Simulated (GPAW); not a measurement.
PtS:

```xyz
4
Lattice="3.4945 0.0000 0.0000 0.0000 3.4945 0.0000 0.0000 0.0000 6.1163" Properties=species:S:1:pos:R:3 pbc="T T T"
Pt    0.0000    1.7472    0.0000
Pt    1.7472    0.0000    3.0581
S     0.0000    0.0000    1.5291
S     0.0000    0.0000    4.5872
```

The cell comes from a database or a generator and needn't be the stable form of this composition.

Base run:

| Property | Result |
| --- | --- |
| Program | GPAW 26.7.0 |
| Functional | PBE |
| Potentials or basis | GPAW PAW data sets (gpaw-data 1.2.1) |
| Cutoff | 600 eV |
| Basis | pw |
| k mesh | 8 × 8 × 5 |
| Occupations | fermi-dirac, width 0.05 eV |
| Spin | no spin polarisation |

Its results: band gap on the k mesh 0.38 eV, direct; pressure 2.9 GPa.

**Question.** The run is repeated on the same cell with these changes: functional from PBE to r2SCAN; k mesh from 8 × 8 × 5 to 6 × 6 × 4. What comes out?

**Answer.** Band gap on the k mesh 0.70 eV, direct; pressure -0.1 GPa.

Several settings changed at once, so the effect can't be laid on one alone.

Caveats: spin-orbit coupling is left out, which moves the levels of the heavy elements; an odd mesh through Γ misses points on the zone boundary, where band edges often lie (some runs); the PAW data sets were made with another functional, which shifts forces and pressure a little (some runs).

Wall time of the runs with 4 atoms in the input: PBE single point, 2 min; r2SCAN band structure, 7 min. They ran on one thread of Arm Neoverse V2. The times give a sense of scale, and aren't a controlled comparison. The hosts were shared with other jobs.
